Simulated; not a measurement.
## What DFT gives for TaSnS2

```
Ta S Sn
1.0
     1.65000    2.85788    0.00000
    -1.65000    2.85788    0.00000
     0.00000    0.00000   17.40442
Ta S Sn
2 4 2
Direct
  0.33330 0.33340 0.25000
  0.66660 0.66670 0.75000
  0.00000 0.00000 0.16060
  0.00000 0.00000 0.66060
  0.00000 0.00000 0.33940
  0.00000 0.00000 0.83940
  0.00000 0.00000 0.00000
  0.00000 0.00000 0.50000
```

Method: PBE, no spin polarisation; PAW, plane waves to 420 eV, 12×12×2 Γ-centred mesh, fermi-dirac occupations (width 0.1 eV), atoms fixed.

Q: Is it stable against the elements?

A: -0.85 eV an atom against the elements' usual phases (free molecules for gases, crystals otherwise, with no correction for O₂ or N₂), so it is bound against them; other compounds may still compete. Relaxing would lower it.

Q: Where is the largest force?

A: The largest is on S5 (and as large on other atoms): 0.14 eV/Å, components (0.00, 0.00, 0.14). It makes 129° with the line to a nearest neighbour, Ta1 at 2.46 Å.

Q: Is there a gap?

A: It is a metal, with about 2.4 states/eV a cell as the mean within 0.25 eV of the Fermi level, mostly Ta d (43 %), Sn p (29 %) and S p (14 %).

Q: How is the charge shared?

A: Bader charges in e: Ta +1.59, Sn +0.39, S -0.99. In the mean Ta gives up most and S takes most.

Q: What do density and ELF say about some of the short contacts?

A: Ta–S at 2.46 Å: least valence density 0.53 e/Å³ and ELF 0.31 there. S–Sn at 2.80 Å: least valence density 0.28 e/Å³ and ELF 0.31 there. These are pseudo-fields; inside the PAW spheres they differ from the all-electron ones.

Origin: a database entry at a rescaled volume. 

Time and hardware: the run behind this (8 atoms in its input) took 2.1 min (wall time) on one thread (processor not recorded). The program was a development build.
